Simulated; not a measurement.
The system is TlBr.

```
CELL_PARAMETERS angstrom
0.00000 3.34204 3.34204
3.34204 0.00000 3.34204
3.34204 3.34204 0.00000
ATOMIC_POSITIONS crystal
Tl 0.00000 0.00000 0.00000
Br 0.50000 0.50000 0.50000
```

The cell comes from a database or a generator and needn't be the stable form of this composition.

```yaml
Program: an electronic-structure code
Task: relaxation of cell and atoms
Functional: PBE
Potentials_or_basis: all-electron LAPW, scalar-relativistic
Basis_error_allowed: 0.001 eV/atom
k_mesh: 7 × 7 × 7
Occupations: fermi-dirac, width 0.05 eV
Spin: no spin polarisation
```

At the start: volume 37.33 Å³/atom.

**Question.** How do energy, volume and symmetry change on relaxing?

**Answer.** Over 4 steps the energy falls by 3.3 meV/atom and the volume is 38.81 Å³/atom (+4.0 %); space group Fm-3m (No. 225, to 0.05 Å).

The path:
| step | energy change (eV) | largest force (eV/Å) | volume (Å³) |
| --- | --- | --- | --- |
| 1 | 0.0000 | 0.0000 | 74.66 |
| 2 | -0.0053 | 0.0000 | 76.33 |
| 3 | -0.0066 | 0.0000 | 77.63 |
| 4 | -0.0066 | 0.0000 | 77.63 |

Final structure:
```cif
data_structure
_symmetry_space_group_name_H-M 'P 1'
_symmetry_Int_Tables_number 1
_cell_length_a 4.7883
_cell_length_b 4.7883
_cell_length_c 4.7883
_cell_angle_alpha 60.000
_cell_angle_beta 60.000
_cell_angle_gamma 60.000
_cell_volume 77.63
loop_
_atom_site_label
_atom_site_type_symbol
_atom_site_fract_x
_atom_site_fract_y
_atom_site_fract_z
_atom_site_occupancy
Tl1 Tl 0.00000 0.00000 0.00000 1
Br1 Br 0.50000 0.50000 0.50000 1
```

The PBE cell relaxation behind this (2 atoms in its input) needed 17 s on one thread of Arm Neoverse V1, with a peak memory of 0.29 GiB. Launch command: `dft run input.yaml --threads 1 --pin off --max-ram 3072MiB --backend cpu --events-out ev --progress --plain --runs-dir out`. The host was shared with other jobs. The program was a development build.
